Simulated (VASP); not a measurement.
**BaMoO3: relaxation of cell and atoms with RPBE**

The system is BaMoO3.

```xyz
5
Lattice="4.1044 0.0000 0.0000 0.0000 4.1044 0.0000 0.0000 0.0000 4.1044" Properties=species:S:1:pos:R:3 pbc="T T T"
Ba    2.0522    2.0522    2.0522
Mo    0.0000    0.0000    0.0000
O     0.0000    2.0522    0.0000
O     0.0000    0.0000    2.0522
O     2.0522    0.0000    0.0000
```

The cell comes from a database or a generator and needn't be the stable form of this composition.

```yaml
Program: VASP 6.6.1
Task: relaxation of cell and atoms
Functional: RPBE
Potentials_or_basis: VASP PAW PBE potentials, release 64 (Ba_sv, Mo_sv, O)
Cutoff: 600 eV
k_mesh: 10 × 10 × 10
Occupations: methfessel-paxton, width 0.1 eV
Spin: no spin polarisation
Further_INCAR_settings: ALGO = Normal; EDIFF = 1e-07; IBRION = 2; EDIFFG = -0.005; NSW = 90; ISIF = 3
```

```json
{
 "Relaxed volume": "13.82 Å³/atom",
 "Relaxed cell": "a = 4.104 Å, b = 4.104 Å, c = 4.104 Å, α = 90.00°, β = 90.00°, γ = 90.00°",
 "Space group after relaxing (to 0.05 Å)": "Pm-3m (No. 221)",
 "Energy gained by relaxing": "0.0 meV/atom",
 "Ionic steps": "3",
 "Pressure after relaxing": "0.0 GPa",
 "Band gap on the k mesh": "none (metal or under the smearing width)"
}
```

Final structure:
```
Ba Mo O
1.0
     4.10359    0.00000    0.00000
     0.00000    4.10359    0.00000
     0.00000    0.00000    4.10359
Ba Mo O
1 1 3
Direct
  0.50000 0.50000 0.50000
  0.00000 0.00000 0.00000
  0.00000 0.50000 0.00000
  0.00000 0.00000 0.50000
  0.50000 0.00000 0.00000
```

Levels at points of the mesh, in eV from the Fermi level:
```tsv
k point	band 17	band 18	band 19	band 20	band 21	band 22	band 23	band 24	band 25
(0.00, 0.00, 0.00)	-4.01	-3.32	-3.32	-3.32	-1.71	-1.71	-1.71	1.39	1.39
(0.50, 0.00, 0.00)	-4.83	-4.70	-3.76	-3.76	-1.54	0.60	0.60	1.41	3.94
(0.50, 0.50, 0.00)	-4.53	-3.90	-3.90	-3.08	0.62	0.62	1.30	2.40	4.66
(0.50, 0.50, 0.50)	-5.78	-3.00	-3.00	-3.00	1.57	1.57	1.57	3.53	3.53
```

Wall time 3.1 min on 2 MPI ranks on Intel(R) Xeon(R) Platinum 8175M CPU @ 2.50GHz (Skylake/Cascade Lake), on a shared host, peak memory 0.28 GiB a rank.

Caveat: the PAW data sets were made with another functional, which shifts forces and pressure a little. Spin-orbit coupling is left out, which matters for the levels of Ba.
